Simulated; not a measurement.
Is this Ta₂H structure stable?

It was relaxed at this level from a Materials Project cell.

All numbers below come from DFT PBE, scalar-relativistic, plane waves, PAW. The final run on the 3-atom cell used 420 eV, a Γ-centred 16×16×10 mesh, 0.10 eV smearing and no spin polarisation.

```cif
data_structure
_symmetry_space_group_name_H-M 'C222'
_symmetry_Int_Tables_number 21
_cell_length_a 3.4237
_cell_length_b 4.7700
_cell_length_c 4.7988
_cell_angle_alpha 90.000
_cell_angle_beta 90.000
_cell_angle_gamma 90.000
_cell_volume 78.37
loop_
_atom_site_label
_atom_site_type_symbol
_atom_site_symmetry_multiplicity
_atom_site_Wyckoff_symbol
_atom_site_fract_x
_atom_site_fract_y
_atom_site_fract_z
_atom_site_occupancy
Ta1 Ta 4 k 0.25000 0.25000 0.26434 1
H1 H 2 a 0.00000 0.00000 0.00000 1
```

Formation energies are uncorrected and refer to the elements' standard structures at the same level (H₂ as a molecule).

**Question.** These tests were run: energy against the elements; random kick, then relaxation without symmetry; phonons at Γ. What do they show?

**Answer.**

| test | result |
| --- | --- |
| energy against the elements | −0.16 eV/atom |
| random kick, then relaxation without symmetry | returns |
| phonons at Γ | lowest optical mode 113 cm⁻¹ |

It fails none of these tests. Competing phases weren't compared here. Phonons away from Γ weren't computed.

Spin–orbit coupling, which can matter for Ta, is left out. The cell is a metal run without spin; a magnetic state may lie lower. With hydrogen, zero-point motion can shift formation energies by some tens of meV/atom. The kick test ran on a coarse mesh. The run for the phonons used a 16×16×10 k mesh and Fermi–Dirac smearing of 0.15 eV.

Wall time of the runs, where recorded: PBE single point (3 atoms), 3.3 s; PBE cell relaxation (3 atoms), 3.5 min; PBE phonon run, 5.4 min. They ran on one thread of Intel Xeon Platinum 8259CL (Skylake/Cascade Lake). Launch command: `dft run input.yaml --threads 1 --pin off --max-ram 2560MiB --backend cpu --events-out ev --progress --plain --runs-dir out`. This isn't a like-for-like benchmark. The hosts were shared, and the program was a development build.
